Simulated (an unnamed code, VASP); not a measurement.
Two plane-wave programs on GaP

```xyz
4
Lattice="3.8811 0.0000 0.0000 -1.9406 3.3611 0.0000 0.0000 0.0000 6.3937" Properties=species:S:1:pos:R:3 pbc="T T T"
Ga    1.9406    1.1204    3.1965
Ga    0.0000    2.2408   -0.0003
P     1.9406    1.1204    5.5884
P     0.0000    2.2408    2.3916
```

Measurements of this composition are mostly on another form, of space group No. 216.

Alike in both runs: functional PBE; k mesh 9 × 9 × 4; occupations gaussian, width 0.02 eV; no spin polarisation.

The unnamed code relaxed the structure, and its values are those at the end. VASP's run is a single point on that final structure, the one shown.

|  | VASP | unnamed code |
| --- | --- | --- |
| version | VASP 6.6.1 | unnamed code |
| potentials or method | VASP PAW PBE potentials, release 64 (Ga_d, P) | scalar-relativistic, plane waves, PAW |
| plane-wave cutoff (eV) | 520 | 420 |
| valence electrons in the cell | 36 | 36 |

|  | VASP | unnamed code | unnamed code less VASP |
| --- | --- | --- | --- |
| gap on the k mesh at the Fermi level (eV) | 1.28 | 1.29 | +0.002 |
| least direct gap on the mesh (eV) | 1.28 | 1.29 | +0.002 |
| pressure (GPa) | 0.0 | 0.0 | +0.01 |

Caveats: an odd mesh through Γ misses points on the zone boundary, where band edges often lie. As with any semilocal functional, this PBE gap is likely too small.
